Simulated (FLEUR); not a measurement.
# Au: equation of state with RPBE

Crystal: Au.

```
CELL_PARAMETERS angstrom
0.00000 2.03500 2.03500
2.03500 0.00000 2.03500
2.03500 2.03500 0.00000
ATOMIC_POSITIONS crystal
Au 0.00000 0.00000 0.00000
```

```yaml
Program: FLEUR MaX-R8.1 (later development tree)
Task: equation of state
Functional: RPBE
Potentials_or_basis: all-electron
Basis: FLAPW
Kmax: 3.8 1/bohr
k_mesh: 11 × 11 × 11
Occupations: fermi-dirac, width 0.05 eV
Spin: no spin polarisation
Gmax: 11.8 1/bohr
Muffin-tin_radii: Au 2.47 bohr
lmax: Au 10
Local_orbitals_a_species: Au 5
```

The equilibrium volume is 18.50 Å³/atom (rough: see the caveat) and the bulk modulus is 117 GPa (rough).

Energy against volume, from the lowest point:
```
volume (Å³/atom)  energy (meV/atom)
          15.843             196.06
          16.181             139.47
          16.855              58.64
          17.529              12.64
          17.866               0.00
```

Caveat: the minimum lies near or beyond the end of the volumes run. Spin-orbit coupling is left out, which matters for the levels of Au.
